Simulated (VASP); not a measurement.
Input of a VASP 6.6.1 run:

The input INCAR:

```
ALGO     = Normal         # electronic algorithm
EDIFF    = 1E-7           # SCF threshold, eV
EDIFFG   = -0.01          # ionic threshold
ENCUT    = 600            # plane-wave cutoff, eV
IBRION   = 2              # ionic algorithm
ISIF     = 3              # what is computed and relaxed
ISMEAR   = 1              # smearing method
ISPIN    = 2              # spin polarisation
LASPH    = True           # aspherical terms in the spheres
LCHARG   = False          # write CHGCAR
LMAXMIX  = 6              # l up to which the mixer works
LMIXTAU  = True         
LORBIT   = 11             # projections on sites
LREAL    = False          # projectors in reciprocal space
LWAVE    = False          # write WAVECAR
MAGMOM   = 0 4            # initial moments
METAGGA  = R2SCAN         # meta-GGA
NELM     = 100            # most SCF steps
NSW      = 60             # ionic steps
PREC     = Accurate       # precision mode
SIGMA    = 0.1            # smearing width, eV
```

Contents of KPOINTS:

```
k-points
0
Gamma
  7 7 7
```

POSCAR

```
HoBi
1.0
    3.8830220000      0.0000000000      0.0000000000
    0.0000000000      3.8830220000      0.0000000000
    0.0000000000      0.0000000000      3.8830220000
Bi Ho
1 1
Direct
    0.5000000000      0.5000000000      0.5000000000
    0.0000000000      0.0000000000      0.0000000000
```

Potentials or basis: VASP PAW PBE potentials, release 64 (Bi_d, Ho).

Command:

```sh
$ cat potpaw_PBE.64/Bi_d/POTCAR potpaw_PBE.64/Ho/POTCAR > POTCAR
$ mpirun -np 1 vasp_std > vasp.out
```

Question: Predict the band gap on the k mesh.

Answer: None (metal or under the smearing width).

Question: Predict the relaxed volume.

Answer: 30.34 Å³/atom.

The path:
```
step  energy change (eV)  largest force (eV/Å)  pressure (GPa)  volume (Å³)
   1              0.0000                0.0000            1.81        58.55
   2             -0.0106                0.0000           -0.53        61.39
   3             -0.0118                0.0000            0.00        60.69
```

Caveat: the magnetic or orbital state may not be the lowest; the PAW data sets were made with another functional, which shifts forces and pressure a little; spin-orbit coupling is left out, which moves the levels of the heavy elements; without U or exact exchange the f levels are misplaced, which can close gaps and shift moments and volumes. The state reached can hang on the start; a lower one may exist.

Time and hardware: the r2SCAN cell relaxation behind this (2 atoms in its input) took 20 min on one MPI rank of Intel Xeon Platinum 8259CL (Skylake/Cascade Lake). The host was shared with other jobs, which can slow a run.
